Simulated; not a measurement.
**MnAu4: one candidate structure**

Where does MnAu4 go from the start given, structure listed in a database for this formula (I4/m, No. 87)?

Program: an electronic-structure code. Level of theory: DFT PBE, scalar-relativistic, plane waves, PAW. These are calculated values, not measurements.

## 1. The structure to begin with

It takes space group I4/m (No. 87, tetragonal). Conventional cell: a = 6.531 Å, b = 6.531 Å, c = 4.002 Å, α = 90.00°, β = 90.00°, γ = 90.00°. Around Mn (site symmetry 4/m) lie 12 Au at 2.86 to 2.93 Å. Au (site symmetry m) has 9 Au at 2.85 to 2.98 Å and 3 Mn at 2.86 to 2.93 Å as nearest neighbours.

Coordinates:

```
CELL_PARAMETERS angstrom
-3.26528 3.26528 2.00106
3.26528 -3.26528 2.00106
3.26528 3.26528 -2.00106
ATOMIC_POSITIONS crystal
Mn 0.00000 0.00000 0.00000
Au 0.60154 0.79539 0.39693
Au 0.79539 0.39846 0.19384
Au 0.20461 0.60154 0.80616
Au 0.39846 0.20461 0.60307
```

## 2. A first look at the start

The input, input.yaml:

```yaml
crystal:
  lattice:
    - [-3.2652766479, 3.2652766479, 2.0010586799]
    - [3.2652766479, -3.2652766479, 2.0010586799]
    - [3.2652766479, 3.2652766479, -2.0010586799]
  atoms:
    - { symbol: Mn, position: [0.0, 0.0, 0.0], spin: 4.0 }
    - { symbol: Au, position: [0.60154496, 0.79538826, 0.39693323] }
    - { symbol: Au, position: [0.79538826, 0.39845504, 0.1938433] }
    - { symbol: Au, position: [0.20461174, 0.60154496, 0.8061567] }
    - { symbol: Au, position: [0.39845504, 0.20461174, 0.60306677] }
basis:
  ecutwfc: 420
kpoints:
  mp_grid: { grid: [6, 6, 6] }
hamiltonian:
  xc: pbe
scf:
  occupations: { method: gaussian, width: 0.1 }
  lower_state_search: "off"
output:
  forces: true
  stress: true
  eigenvalues: true
  populations: true
magnetization:
  spin_polarized: true
```

Started as:

```console
$ dft run input.yaml --threads 1 --pin off --max-ram 2560MiB --backend cpu --events-out ev --progress --plain --runs-dir out
```

Standard output (excerpt; [...] marks lines left out):

```text
Warning: RAYON_NUM_THREADS=1 ignored (pool sized by the plan → 1); use --threads N
[...]
Pseudopotentials: kind: paw
Pseudopotential: Mn, paw, valence charge 15, recommended cutoff 420 eV (normal), Mn.paw
Pseudopotential: Au, paw, valence charge 19, recommended cutoff 420 eV (normal), Au.paw
Functional definition: PBE
[...]
Crystal: 5 atoms, lattice volume = 85.341 Å³
Basis set: ecut = 420 eV, 1671 PW (Γ), exchange–correlation on 72×72×72 points (8 copies of the dense FFT grid, shifted against one another)
Bands: 57, of which v1, the nominal top of the filled ones, is band 46 counted from 1 (45 counted from 0)
Symmetry: 8 space group operations
Space group: I4/m (ITA 87), of the structure as read, at distance tolerance 4.4e-5 Å
Magnetic group: BNS 87.75 (UNI 735), of the structure as read, at distance tolerance 4.4e-5 Å
k-points: 36 of 216
[...]
Starting moments: Σ|m| = 4 μB on 1 of 5 sites
[...]
SCF iter   1: F=—  HF=-56522.736949 eV  |F-HF|=—  |Δ(HF+E_count)|=         —  Δρ=3.72e-1 (↑1.32e-1 ↓3.72e-1)  dr2=2.90e2  dr2_m=1.51e1  M=0.156 μB ∫|m|=0.356 μB  β_m=0.30  ethr=3.10e-3  ⟨swp⟩=5.6  Hψ=13008  notcnv=0  defer=50
[...]
spin=Collinear: Kerker preconditioning applied to the charge; magnetization (m = ρ↑ − ρ↓) channel mixes plain (no charge-response kernel on spin).
[...]
SCF converged after 13 iterations
Magnetization: 4.1196 μB (47.5598 up, 43.4402 down)
Absolute magnetization: 4.5115 μB (∫|ρ↑−ρ↓|, with the PAW one-centre terms)
Spin contamination: 0.2799 ħ² per cell (⟨S²⟩ above its minimum at these occupations)
Per-site moments (μB) at R_I (Å): [(4.003523528209851, 1.1787129642418723), (0.026220873404192525, 1.175106970693853), (0.026220873404192116, 1.1751069706938533), (0.026220873404193386, 1.1751069706938533), (0.026220873404192765, 1.175106970693853)]
Free energy (F): -56496.539351 eV
[...]
E sigma→0 (E₀):  -56496.534229 eV
Entropy (-TS):   -0.010244 eV (-2.049 meV/atom)
Fermi energy:    19.061660 eV
[...]
--- Forces (eV/Å), atoms counted from 1 ---
  atom   1  Mn     0.00000000     0.00000000    -0.00000000
  atom   2  Au    -0.03986501    -0.00613919     0.00000000
  atom   3  Au     0.00613919    -0.03986501     0.00000000
  atom   4  Au    -0.00613919     0.03986501     0.00000000
  atom   5  Au     0.03986501     0.00613919     0.00000000
[...]
--- Stress (GPa, compression-positive) ---
        1.870045       0.000000       0.000000
       -0.000000       1.870045       0.000000
        0.000000       0.000000       1.864085
  P = ⅓ Tr σ = 1.8681 GPa (18.681 kbar)
--- Band table (eV; the first three rows and the last of 72) ---
[...]
--- Löwdin populations: 5 sites ---
  site symbol       q [e]    m [muB]
     0     Mn     14.4733     4.1783
     1     Au     18.8892     0.0146
     2     Au     18.8892     0.0146
     3     Au     18.8892     0.0146
     4     Au     18.8892     0.0146
  spilling = 0.010659 (of n_electrons = 91.000000)
```

It took 14 s on 1 thread of Intel Xeon 6975P-C (Granite Rapids), shared host; peak memory 0.57 GiB.

By site:

| atom | moment in the atom's sphere (μB) | Löwdin electrons |
| --- | --- | --- |
| Mn1 | 4.00 | 14.47 |
| Au2 | 0.03 | 18.89 |
| Au3 | 0.03 | 18.89 |
| Au4 | 0.03 | 18.89 |
| Au5 | 0.03 | 18.89 |

The Löwdin counts miss 0.97 of the 91 electrons, which the atomic orbitals do not span, so they are no charges.

Read-out: pressure 1.9 GPa, largest force 0.04 eV/Å, gap on this mesh none (metal). The gap decides the next run's mesh: 12×12×12 points.

## 3. The relaxation

Edit input.yaml of step 2 so:

```diff
@@ -6,3 +6,3 @@
   atoms:
-    - { symbol: Mn, position: [0.0, 0.0, 0.0], spin: 4.0 }
+    - { symbol: Mn, position: [0.0, 0.0, 0.0], spin: 4.4 }
     - { symbol: Au, position: [0.60154496, 0.79538826, 0.39693323] }
@@ -14,3 +14,3 @@
 kpoints:
-  mp_grid: { grid: [6, 6, 6] }
+  mp_grid: { grid: [12, 12, 12] }
 hamiltonian:
@@ -19,3 +19,2 @@
   occupations: { method: gaussian, width: 0.1 }
-  lower_state_search: "off"
 output:
@@ -27 +26,6 @@
   spin_polarized: true
+relax:
+  adjacent_minimum: "off"
+  f_tol: 0.01
+  max_steps: 80
+  cell: { stress_tol: 0.05 }
```

Started as:

```console
$ dft run input.yaml --threads 1 --pin off --max-ram 2560MiB --backend cpu --events-out ev --progress --plain --runs-dir out
```

Standard output:

```text
Warning: RAYON_NUM_THREADS=1 ignored (pool sized by the plan → 1); use --threads N
Engine: dft, x86_64-unknown-linux-gnu
[... 4 set-up lines as earlier in the session ...]
  parameter kappa = 0.804
  parameter beta = 0.06672455060314922
  exchange = pbe_x(kappa = kappa, mu = beta*pi^2/3)
  correlation = pbe_c(beta = beta)
Crystal: 5 atoms, lattice volume = 85.341 Å³
Basis set: ecut = 420 eV, 1671 PW (Γ), exchange–correlation on 72×72×72 points (8 copies of the dense FFT grid, shifted against one another)
Bands: 58, of which v1, the nominal top of the filled ones, is band 46 counted from 1 (45 counted from 0)
[... 2 set-up lines as earlier in the session ...]
Magnetic group: BNS 87.75 (UNI 735), of the structure as read, at distance tolerance 4.4e-5 Å
k-points: 242 of 1728
Non-local potential: Mn, projectors of the file, l = 0: 3, l = 1: 2, l = 2: 3, l = 3: 1
Non-local potential: Au, projectors of the file, l = 0: 3, l = 1: 2, l = 2: 2, l = 3: 1
PAW form: soft (Blöchl's): semilocal exchange-correlation on the pseudo side does not see the compensation charge
PAW one-centre angular grid: Mn, 590 points (default); XC on 64 Gauss nodes
PAW one-centre angular grid: Au, 590 points (default); XC on 64 Gauss nodes
Initial density: superposition of atomic densities (chi_scale 0.1, normalization cell, long waves kept (reshape's long-wave potential 0.01 eV rms))
Starting moments: Σ|m| = 4.4 μB on 1 of 5 sites
Initial wavefunctions: pseudopotential atomic-orbital guess
Functional: x = pbe(κ = 0.804, μ = 0.2195149727645171), c = pbe(β = 0.06672455060314922)
SCF iter   1: F=—  HF=-56502.315071 eV  |F-HF|=—  |Δ(HF+E_count)|=         —  Δρ=1.17e-1 (↑8.65e-2 ↓1.17e-1)  dr2=5.46e1  dr2_m=2.52e-1  M=3.695 μB ∫|m|=3.915 μB  β_m=0.30  ethr=3.10e-3  ⟨swp⟩=5.4  Hψ=88328  notcnv=0  defer=474
Mixer restart at iter 1: flushing history
preconditioner: auto → Kerker (q_TF=auto, 2.758 Å⁻¹)  [metal: Δε(μ)=0.000 eV  Ē_g=9.183 eV  σ=0.100 eV  W_gap=0.00  n_scr=36 (ndim 8)  ℏωp=28.7 eV  f_vac=0.000  D(μ)=2.22/eV (n_scr^D=16)]
spin=Collinear: Kerker preconditioning applied to the charge; magnetization (m = ρ↑ − ρ↓) channel mixes plain (no charge-response kernel on spin).
SCF iter   2: F=—  HF=-56499.181368 eV  |F-HF|=—  |Δ(HF+E_count)|=    3.13e0  Δρ=5.45e-2 (↑3.89e-2 ↓5.45e-2)  dr2=1.55e1  dr2_m=7.86e-2  M=3.827 μB ∫|m|=4.134 μB  β_m=0.42  ethr=3.10e-3  ⟨swp⟩=3.0  Hψ=59492  notcnv=0  defer=2402
SCF iter   3: F=—  HF=-56496.870889 eV  |F-HF|=—  |Δ(HF+E_count)|=    2.31e0  Δρ=1.62e-2 (↑1.48e-2 ↓1.62e-2)  dr2=2.21e0  dr2_m=1.06e-2  M=3.874 μB ∫|m|=4.236 μB  β_m=0.53  ethr=3.10e-3  ⟨swp⟩=2.9  Hψ=47967  notcnv=0  defer=2417
SCF iter   4: F=—  HF=-56496.324270 eV  |F-HF|=—  |Δ(HF+E_count)|=   5.47e-1  Δρ=1.14e-2 (↑9.54e-3 ↓1.14e-2)  dr2=2.59e-1  dr2_m=3.98e-3  M=3.949 μB ∫|m|=4.335 μB  β_m=0.70  ethr=2.43e-3  ⟨swp⟩=2.1  Hψ=36475  notcnv=0  defer=2717
SCF iter   5: F=—  HF=-56496.514760 eV  |F-HF|=—  |Δ(HF+E_count)|=         —  Δρ=1.20e-2 (↑3.07e-3 ↓1.20e-2)  dr2=9.76e-2  dr2_m=3.87e-2  M=4.105 μB ∫|m|=4.483 μB  β_m=0.70  ethr=2.85e-4  ⟨swp⟩=2.0  Hψ=47905  notcnv=0  defer=2716
Mixer restart at iter 5: flushing history
SCF iter   6: F=—  HF=-56496.545421 eV  |F-HF|=—  |Δ(HF+E_count)|=   3.07e-2  Δρ=5.03e-3 (↑5.03e-3 ↓4.55e-3)  dr2=5.99e-3  dr2_m=1.62e-2  M=4.131 μB ∫|m|=4.508 μB  β_m=0.85  ethr=1.07e-4  ⟨swp⟩=2.0  Hψ=45908  notcnv=0  defer=2716
SCF iter   7: F=—  HF=-56496.543069 eV  |F-HF|=—  |Δ(HF+E_count)|=   2.35e-3  Δρ=2.40e-3 (↑2.40e-3 ↓1.79e-3)  dr2=1.61e-2  dr2_m=1.14e-4  M=4.135 μB ∫|m|=4.508 μB  β_m=0.75  ethr=6.59e-6  ⟨swp⟩=2.0  Hψ=51504  notcnv=0  defer=2701
SCF iter   8: F=—  HF=-56496.538918 eV  |F-HF|=—  |Δ(HF+E_count)|=   4.15e-3  Δρ=7.20e-4 (↑7.01e-4 ↓7.20e-4)  dr2=7.98e-4  dr2_m=1.06e-5  M=4.137 μB ∫|m|=4.511 μB  β_m=0.88  ethr=6.59e-6  ⟨swp⟩=2.0  Hψ=51341  notcnv=0  defer=2701
SCF iter   9: F=—  HF=-56496.539553 eV  |F-HF|=—  |Δ(HF+E_count)|=   6.36e-4  Δρ=2.60e-4 (↑2.50e-4 ↓2.60e-4)  dr2=1.86e-4  dr2_m=7.15e-7  M=4.132 μB ∫|m|=4.507 μB  β_m=0.94  ethr=8.77e-7  ⟨swp⟩=2.0  Hψ=42167  notcnv=0  defer=2699
SCF iter  10: F=—  HF=-56496.539558 eV  |F-HF|=—  |Δ(HF+E_count)|=   4.47e-6  Δρ=6.09e-5 (↑6.09e-5 ↓4.23e-5)  dr2=8.52e-6  dr2_m=9.29e-7  M=4.132 μB ∫|m|=4.507 μB  β_m=0.97  ethr=2.04e-7  ⟨swp⟩=1.9  Hψ=39085  notcnv=0  defer=2699
SCF iter  11: F=—  HF=-56496.539559 eV  |F-HF|=—  |Δ(HF+E_count)|=   6.64e-7  Δρ=2.36e-5 (↑2.36e-5 ↓1.53e-5)  dr2=1.37e-6  dr2_m=2.04e-8  M=4.132 μB ∫|m|=4.507 μB  β_m=0.98  ethr=9.36e-9  ⟨swp⟩=2.4  Hψ=48299  notcnv=0  defer=2699
SCF iter  12: F=—  HF=-56496.539558 eV  |F-HF|=—  |Δ(HF+E_count)|=   2.80e-7  Δρ=5.15e-6 (↑3.28e-6 ↓5.15e-6)  dr2=7.48e-8  dr2_m=9.11e-10  M=4.132 μB ∫|m|=4.507 μB  β_m=0.99  ethr=1.51e-9  ⟨swp⟩=2.1  Hψ=42361  notcnv=0  defer=2699
SCF iter  13: F=-56496.539558 eV  HF=-56496.539558 eV  |F-HF|=7.97e-9  |Δ(HF+E_count)|=   3.38e-9  Δρ=1.62e-6 (↑1.25e-6 ↓1.62e-6)  dr2=9.56e-9  dr2_m=4.79e-11  M=4.132 μB ∫|m|=4.507 μB  ethr=8.22e-11  ⟨swp⟩=9.2  Hψ=123610  notcnv=0
SCF 1 converged in 13 iterations: F = -56496.539558 eV  dr2 = 9.56e-9
relax step   1: F+E_penalty+E_count = -56496.53955830 eV  Δ(F+E_penalty+E_count) = +0.000e0 eV  max|allowed force component| = 2.780e-2 eV/Å  Δτ_max = 0.0000 Å  P = +1.857 GPa  Ω = 85.341 Å³  (13 SCF iters, dr2 threshold 1.00e-7 eV, accepted)
[... 19 lines left out ...]
relax step   2: F+E_penalty+E_count = -56496.52658367 eV  Δ(F+E_penalty+E_count) = +1.297e-2 eV  max|allowed force component| = 5.638e-2 eV/Å  Δτ_max = 0.0105 Å  P = -2.759 GPa  Ω = 88.523 Å³  energy of the carried Pulay correction = -1.195e-3 eV  (9 SCF iters, dr2 threshold 5.00e-7 eV, rejected (line search))
[... 19 lines left out ...]
relax step   3: F+E_penalty+E_count = -56496.54595543 eV  Δ(F+E_penalty+E_count) = -6.397e-3 eV  max|allowed force component| = 6.576e-3 eV/Å  Δτ_max = 0.0037 Å  P = -0.098 GPa  Ω = 86.589 Å³  energy of the carried Pulay correction = -4.740e-4 eV  (13 SCF iters, accepted)
[... 12 lines left out ...]
relax step   4: F+E_penalty+E_count = -56496.54601258 eV  Δ(F+E_penalty+E_count) = -5.715e-5 eV  max|allowed force component| = 1.767e-3 eV/Å  Δτ_max = 0.0006 Å  P = -0.001 GPa  Ω = 86.524 Å³  energy of the carried Pulay correction = -4.492e-4 eV  (7 SCF iters, dr2 threshold 2.86e-8 eV, accepted)
[... 14 lines left out ...]
relax step   5: F+E_penalty+E_count = -56496.54645939 eV  Δ(F+E_penalty+E_count) = -4.468e-4 eV  max|allowed force component| = 1.763e-3 eV/Å  Δτ_max = 0.0000 Å  P = -0.004 GPa  Ω = 86.524 Å³  stress off target by 8.23e-3 GPa  SCF on the basis re-selected at this cell (its energy is not comparable with the rows above)  (9 SCF iters)
basis re-selected at this cell: Δ(F+E_penalty+E_count) = -4.468e-4 eV, ΔP = -0.003 GPa vs the last step (what re-selecting the basis moved, of the pressure what is left beyond the Pulay correction that the steps carried, after the strain that the cell walked since its last selection, with what the two solves' SCF thresholds leave and, on support functions, any second-order correction that the steps lacked; it is no measure of the basis error at this ecutwfc). This SCF's stress stands 8.23e-3 GPa from its target on what of the cell is left free (relax.cell.stress_tol is 5.00e-2 GPa) and its largest allowed force component is 1.76e-3 eV/Å (relax.f_tol is 1.00e-2 eV/Å): within both
SCF converged after 9 iterations
Magnetization: 4.1586 μB (47.5793 up, 43.4207 down)
Absolute magnetization: 4.5358 μB (∫|ρ↑−ρ↓|, with the PAW one-centre terms)
Spin contamination: 0.2835 ħ² per cell (⟨S²⟩ above its minimum at these occupations)
Per-site moments (μB) at R_I (Å): [(4.038555176375954, 1.1831444557618156), (0.025148682223183866, 1.1797756455847406), (0.025148682223183918, 1.179775645584741), (0.025148682223184844, 1.179775645584741), (0.0251486822231847, 1.1797756455847406)]
Free energy (F): -56496.546459 eV
Harris-Foulkes:  -56496.546459 eV  (|F-HF|=0.00e0)
Internal energy: -56496.536704 eV  (E = F + TS)
E sigma→0 (E₀):  -56496.541582 eV
Entropy (-TS):   -0.009756 eV (-1.951 meV/atom)
Fermi energy:    18.712121 eV
--- Per-component energies (eV) ---
  E_band       = -1164.820175
  E_kinetic    = 2716.262067
  E_local      = -9040.427892  (includes V_loc(G=0)·N_el)
  E_nonlocal   = 543.998781
  E_hartree    = 3805.078487
  E_xc         = -1023.627998
  E_vxc        = -1243.609552  (∫ρ·V_xc dr)
  E_paw        = -40130.815416  (= ΣΔE_a)
  E_vpaw       = -1751.206266  (= ΣTr[D̂ρ^β])
  E_aug_tail   = 0.005709  (compensation charges beyond the density's cutoff)
  E_ewald      = -13367.010442
  E_smearing   = -0.009756  (= −TS)
  E_closure    = -0.000000  (closes the sum)
  Σ components = -56496.546459   (vs F -56496.546459, Δ=0.00e0)
--- Forces (eV/Å), atoms counted from 1 ---
  atom   1  Mn     0.00000000     0.00000000     0.00000000
  atom   2  Au     0.00150769    -0.00176291    -0.00000000
  atom   3  Au     0.00176291     0.00150769    -0.00000000
  atom   4  Au    -0.00176291    -0.00150769     0.00000000
  atom   5  Au    -0.00150769     0.00176291     0.00000000
  max |Σ_I F_I| component: 1.39e-17 eV/Å
--- Stress (GPa, compression-positive) ---
       -0.001879       0.000000       0.000000
       -0.000000      -0.001879       0.000000
       -0.000000       0.000000      -0.008226
  P = ⅓ Tr σ = -0.0040 GPa (-0.040 kbar)
--- Band table (eV; the first three rows and the last of 484) ---
  k-point 0 ↑: bands = ["-86.8612", "-86.8509", "-86.8505", "-86.8505", "-62.7478", "-38.3669", "-38.3465", "-38.3307", "-38.3307", "-38.3254", "-38.3254", "-38.3084", "-38.2849", "-38.2647", "-38.2343", "-38.2205", "-38.2205", "-31.5009", "-31.5009", "-31.4741", "9.3073", "12.8619", "12.8619", "13.1205", "13.2381", "13.3210", "13.3390", "13.4512", "13.4512", "13.6673", "13.6673", "14.0693", "14.0834", "14.5276", "14.5276", "15.3048", "15.4533", "15.5413", "15.5413", "15.5756", "16.2975", "16.3796", "16.5120", "16.5850", "16.9261", "16.9261", "19.7565", "20.3216", "20.3216", "21.0251", "25.7614", "25.8451", "25.8451", "26.3658", "26.4544", "26.4544", "26.6036", "27.4133"]
[... 3 lines left out ...]
--- Relaxed structure (4 steps of the walk, 3 accepted, 1 SCFs on fresh bases) ---
  F+E_penalty+E_count = -56496.54645939 eV   max|allowed force component| = 1.763e-3 eV/Å   (the final SCF, on the basis selected at the relaxed cell)
  cell:  # Å, volume = 86.5239 Å³
    - [-3.280834024417691, 3.2808340244176915, 2.0095897946176393]
    - [3.280834024417691, -3.2808340244176915, 2.0095897946176393]
    - [3.280834024417691, 3.2808340244176915, -2.0095897946176393]
  atoms:
    - { symbol: Mn, position: [1.3281596500349048e-20, -1.6601995625436429e-21, 1.1621396937805409e-20] }
    - { symbol: Au, position: [0.6015671908387554, 0.7948908063685252, 0.3964579972072804] }
    - { symbol: Au, position: [0.7948908063685254, 0.39843280916124496, 0.19332361552977007] }
    - { symbol: Au, position: [0.20510919363147484, 0.6015671908387552, 0.80667638447023] }
    - { symbol: Au, position: [0.39843280916124485, 0.2051091936314748, 0.6035420027927196] }
--- Löwdin populations: 5 sites ---
  site symbol       q [e]    m [muB]
     0     Mn     14.4550     4.2094
     1     Au     18.8945     0.0122
     2     Au     18.8945     0.0122
     3     Au     18.8945     0.0122
     4     Au     18.8945     0.0122
  spilling = 0.010627 (of n_electrons = 91.000000)
```

Wall time 6.3 min (1 thread of Intel Xeon 6975P-C (Granite Rapids), shared host); peak memory 1.6 GiB.

Step by step:

| step | energy from step 1 (eV/cell) | largest force component (eV/Å) | pressure (GPa) | volume (Å³) |
| --- | --- | --- | --- | --- |
| 1 | 0.0000 | 0.0278 | 1.86 | 85.34 |
| 2 | 0.0130 | 0.0564 | -2.76 | 88.52 |
| 3 | -0.0064 | 0.0066 | -0.10 | 86.59 |
| 4 | -0.0065 | 0.0018 | 0.00 | 86.52 |
| 5 | -0.0069 | 0.0018 | 0.00 | 86.52 |

Step 1 is the start. Step 5 repeats the geometry before it on a plane-wave basis chosen anew for that cell, so its energy need not be comparable with the rows above. Step 2 was tried and not accepted.

Lengths and angles in the start's conventional setting:

|  | before | after | change |
| --- | --- | --- | --- |
| a (Å) | 6.531 | 6.562 | +0.5 % |
| b (Å) | 6.531 | 6.562 | +0.5 % |
| c (Å) | 4.002 | 4.019 | +0.4 % |
| volume (Å³/atom) | 17.07 | 17.30 | +1.4 % |
| shortest distance (Å) | 2.849 | 2.860 | +0.4 % |
| space group (0.01 Å) | I4/m | I4/m | same |

Forces and stress were held to the start's 8 operations: a distortion of lower symmetry was not tested.

Site by site:

| atom | moment in the atom's sphere (μB) | Löwdin electrons |
| --- | --- | --- |
| Mn1 | 4.04 | 14.46 |
| Au2 | 0.03 | 18.89 |
| Au3 | 0.03 | 18.89 |
| Au4 | 0.03 | 18.89 |
| Au5 | 0.03 | 18.89 |

The Löwdin counts miss 0.97 of the 91 electrons, which the atomic orbitals do not span, so they are no charges.

## 4. Results

Formation energies count from the elements, computed with the same settings in runs not shown here.

```
                          quantity                                                                      value
               cell (conventional)  a = 6.562 Å, b = 6.562 Å, c = 4.019 Å, α = 90.00°, β = 90.00°, γ = 90.00°
                       space group                                                              I4/m (No. 87)
                            volume                                                              17.30 Å³/atom
                   gap on the mesh                                                               none (metal)
formation energy from the elements                                                             -0.075 eV/atom
                    largest moment                                                                    4.04 μB
```

The space group stayed I4/m, and from the first guess the volume went from 17.07 to 17.30 Å³/atom. With -0.08 eV/atom it lies under the elements, which doesn't yet make it stable against other compounds of them. Spin-orbit coupling is left out for Au.
